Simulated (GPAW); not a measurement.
Runs of GPAW 26.7.0 on Mg. The structure is hexagonal, space group P6_3/mmc (No. 194). The conventional cell has a = 3.209 Å, b = 3.209 Å, c = 5.210 Å, α = 90.00°, β = 90.00°, γ = 120.00°. Around Mg (site symmetry -6m2) lie 12 Mg at 3.20 to 3.21 Å. 

```tsv
task	level	potentials or basis	cell	band path	band points	optimizer	fmax	max steps	gap on the mesh (eV)	pressure (GPa)	relaxed volume (Å³/atom)
band structure	r2SCAN	GPAW PAW data sets (gpaw-data 1.2.1), pw	as given	GMKGALHA,LM,KH	100	-	-	-	-	-0.9	-
relaxation of cell and atoms	revPBE	the program's PAW data sets (release 1.2.1) made for this functional, pw	relaxed	-	-	LBFGS	0.01 eV/Å	60	none	0.0	(a)
relaxation of cell and atoms	revPBE+D3(BJ)	the program's PAW data sets (release 1.2.1) made for this functional, pw	relaxed	-	-	FIRE	0.02 eV/Å	40	none	-0.1	21.29
relaxation of cell and atoms	RPBE	the program's PAW data sets (release 1.2.1) made for this functional, pw	relaxed	-	-	BFGS	0.02 eV/Å	100	none	0.0	23.66
```

Alike in all rows: no spin polarisation; k mesh 10 × 10 × 5; cutoff (eV) 800; smearing fermi-dirac 0.05 eV.

Question: Estimate the missing entries.

Answer: (a) 23.57.

Caveats: the real-space grid changes only in steps as the cell moves (some runs); the PAW data sets were made with another functional, which shifts forces and pressure a little (some runs); pairwise dispersion overbinds metals, which lowers pressure and volume (some runs).

A gap of «none» marks a metal or a gap under the smearing width.

Wall time of the runs with 2 atoms in the input: RPBE cell relaxation, 2.9 min; revPBE cell relaxation, 3.7 min; r2SCAN band structure, 4.7 min; revPBE+D3(BJ) cell relaxation, 11 min. They ran on one thread of Arm Neoverse V1 or Arm Neoverse V2. This isn't a like-for-like benchmark. The hosts were shared with other jobs.
